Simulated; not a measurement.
# K₂ZrF₆, one structure, two calculations

Cell: a refined structure from the COD, ions relaxed with PBE at fixed cell.

Space group C2/c (No. 15); a = 6.5665, b = 11.4444, c = 6.9420 Å, β = 90.57°.

| site | Wyckoff | site symmetry | x | y | z |
| --- | --- | --- | --- | --- | --- |
| K | 8f | 1 | 0.5191 | 0.8430 | 0.5021 |
| Zr | 4e | 2 | 0.5000 | 0.5486 | 0.7500 |
| F7 | 8f | 1 | 0.2916 | 0.9866 | 0.7184 |
| F11 | 8f | 1 | 0.6919 | 0.6949 | 0.7754 |
| F15 | 8f | 1 | 0.4662 | 0.6001 | 0.0461 |

One atom of each set is listed; the run and its k-mesh use a cell of 18 atoms with edges of 6.60, 6.60, 6.94 Å.

First run. The numbers come from a DFT calculation (PBE, plane waves and PAW, scalar-relativistic, 420 eV cutoff, Γ-centred 4×4×4 k-points, Fermi–Dirac smearing 0.02 eV).

| site | V_zz (10²¹ V/m²) | η |
| --- | --- | --- |
| K | -1.09 | 0.08 |
| Zr | 9.72 | 0.97 |
| F7 | 4.76 | 0.80 |
| F11 | 5.25 | 0.45 |
| F15 | 5.38 | 0.86 |

Second run. The same atoms and settings, except that the functional is r2SCAN and the cutoff is 500 eV.

Question: Given the first result, estimate the second.

Answer: 

```json
{"site": "K", "V_zz": "-1.12", "η": "0.17", "change of V_zz": "-0.03"}
{"site": "Zr", "V_zz": "9.81", "η": "0.97", "change of V_zz": "+0.09"}
{"site": "F7", "V_zz": "4.69", "η": "0.85", "change of V_zz": "-0.07"}
{"site": "F11", "V_zz": "5.34", "η": "0.47", "change of V_zz": "+0.09"}
{"site": "F15", "V_zz": "5.29", "η": "0.84", "change of V_zz": "-0.09"}
```

The largest change of V_zz is on F15, from 5.38 to 5.29. In per cent, |V_zz| changes by +3 on K, +1 on Zr, -2 to +2 on F (all sites that start above 0.5).

Without spin–orbit coupling (the program notes it for Zr) the gradients can shift by some per cent, and by up to a factor of two, as the program warns.

Cost: of two timed runs behind this (inputs of 18 atoms), the shorter took 46 s of wall time and the longer 70 s, on one thread of Intel Xeon 6975P-C (Granite Rapids). Launch command: `dft run input.yaml --threads 1 --pin off --max-ram 3072MiB --backend cpu --events-out ev --progress --plain --runs-dir out`. The hosts were shared, and the program was a development build.
